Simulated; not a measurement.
Input and command of a calculation (plane waves; scalar-relativistic PAW potentials unless the input names others):

```yaml
crystal:
  lattice:
    - [-2.095755733, 2.095755733, 5.1999665704]
    - [2.095755733, -2.095755733, 5.1999665704]
    - [2.095755733, 2.095755733, -5.1999665704]
  atoms:
    - { symbol: "Y", position: [0.0, 0.0, 0.0] }
    - { symbol: Si, position: [0.3738781914, 0.3738781914, 0.0] }
    - { symbol: Si, position: [0.6261218086, 0.6261218086, 0.0] }
    - { symbol: Ir, position: [0.75, 0.25, 0.5] }
    - { symbol: Ir, position: [0.25, 0.75, 0.5] }
basis:
  ecutwfc: 420
kpoints:
  mp_grid: { grid: [12, 12, 12] }
hamiltonian:
  xc: pbe
scf:
  occupations: { method: tetrahedron }
output:
  forces: true
  eigenvalues: true
  stress: true
```

```bash
dft run input.yaml --threads 1 --pin off --max-ram 2560MiB --backend cpu --events-out ev --progress --plain --runs-dir out
```

Abridged log:
```
Warning: output.forces, output.stress, relax.cell or npt_langevin: where a Kohn–Sham band that disperses or a degenerate level is filled in part under the method tetrahedron, the forces or the stress that this run publishes need not agree with its energy (scf.occupations.method in the input reference, under Limitations); prefer a smearing scheme for the forces or the stress
Pseudopotentials: kind: paw
Pseudopotential: Y, paw, valence charge 11, recommended cutoff 420 eV (normal)
Pseudopotential: Si, paw, valence charge 4, recommended cutoff 420 eV (normal)
Pseudopotential: Ir, paw, valence charge 17, recommended cutoff 420 eV (normal)
Functional definition: PBE
Crystal: 5 atoms, lattice volume = 91.357 Å³
Basis set: ecut = 420 eV, 1733 PW (Γ), FFT grids on a1+a3, a2+a3, a3, exchange–correlation on 60×60×90 points (8 copies of the dense FFT grid, shifted against one another)
Bands: 32, of which v1, the nominal top of the filled ones, is band 27 counted from 1 (26 counted from 0)
Symmetry: 16 space group operations
Space group: I4/mmm (ITA 139), of the structure as read, at distance tolerance 4.5e-5 Å
k-points: 163 of 1728
Initial density: superposition of atomic densities (neutral atoms: chi_scale 0, normalization atom), corrected by the library's trained network
Initial wavefunctions: pseudopotential atomic-orbital guess
Functional: x = pbe(κ = 0.804, μ = 0.21951497), c = pbe(β = 0.06672455)
SCF iter   1: F=—  HF=-28995.949508 eV  |F-HF|=—  |Δ(HF+E_count)|=         —  Δρ=2.23e-3  dr2=5.10e-3  ethr=1.77e-3  ⟨swp⟩=6.2  Hψ=21275  notcnv=0
SCF iter   2: F=—  HF=-28995.950996 eV  |F-HF|=—  |Δ(HF+E_count)|=   1.49e-3  Δρ=1.38e-3  dr2=2.57e-3  ethr=9.63e-6  ⟨swp⟩=2.1  Hψ=9617  notcnv=0  defer=180
SCF iter   3: F=—  HF=-28995.950717 eV  |F-HF|=—  |Δ(HF+E_count)|=   2.79e-4  Δρ=4.35e-4  dr2=2.09e-4  ethr=4.85e-6  ⟨swp⟩=2.5  Hψ=8020  notcnv=0  defer=180
SCF iter   4: F=—  HF=-28995.950678 eV  |F-HF|=—  |Δ(HF+E_count)|=   3.92e-5  Δρ=1.79e-4  dr2=7.00e-5  ethr=3.95e-7  ⟨swp⟩=2.1  Hψ=7991  notcnv=0  defer=180
SCF iter   5: F=—  HF=-28995.950652 eV  |F-HF|=—  |Δ(HF+E_count)|=   2.56e-5  Δρ=6.58e-5  dr2=4.78e-6  ethr=1.32e-7  ⟨swp⟩=2.3  Hψ=7153  notcnv=0  defer=180
SCF iter   6: F=-28995.950650 eV  HF=-28995.950649 eV  |F-HF|=1.49e-8  |Δ(HF+E_count)|=   2.74e-6  Δρ=9.72e-6  dr2=7.33e-8  ethr=1.89e-10  ⟨swp⟩=5.1  Hψ=23596  notcnv=0
SCF 1 converged in 6 iterations: F = -28995.950650 eV  dr2 = 7.33e-8
SCF converged after 6 iterations
Stability not checked: this state was not tested for a lower state beside it, because cold or Methfessel-Paxton smearing, or corrected tetrahedra, fill the levels in a way that the test cannot read (fill_not_monotonic; see scf.lower_state_search)
Free energy (F): -28995.950650 eV
Harris-Foulkes:  -28995.950649 eV  (|F-HF|=1.49e-8)
Internal energy: -28995.950651 eV  (E = F + TS)
E sigma→0 (E₀):  -28995.950650 eV
Entropy (-TS):   0.000002 eV (0.000 meV/atom)
Fermi energy:    14.493059 eV
--- Forces (eV/Å), atoms counted from 1 ---
  atom   1  Y      0.00000000     0.00000000     0.00000000
  atom   2  Si     0.00000000     0.00000000    -0.01231314
  atom   3  Si     0.00000000     0.00000000     0.01231314
  atom   4  Ir     0.00000000     0.00000000     0.00000000
  atom   5  Ir     0.00000000     0.00000000     0.00000000
--- Stress (GPa, compression-positive) ---
      -12.960278       0.000000       0.000000
        0.000000     -12.960278       0.000000
        0.000000       0.000000     -13.089920
  P = ⅓ Tr σ = -13.0035 GPa (-130.035 kbar)
```

Apart from outputs, empty bands and the relaxation, which only the reference makes, the input differs from a reference run on usual settings in scf.occupations.width: 0.1 → not typed; scf.occupations.method: "gaussian" → "tetrahedron". The reference, at the same geometry, ended its own course with pressure -13.02 GPa, largest force 0.000 eV/Å, no gap on the mesh. This run converged in 6 SCF iterations with an energy at zero smearing 0.08 meV/atom above the reference's, pressure -13.00 GPa, largest force 0.012 eV/Å, no gap on the mesh.

Run times: of two timed runs behind this (inputs of 5 atoms), the shorter took 11 s of wall time and the longer 60 s, on one thread (processor not recorded). Of these: PBE fixed-volume relaxation, 60 s. The program was a development build.
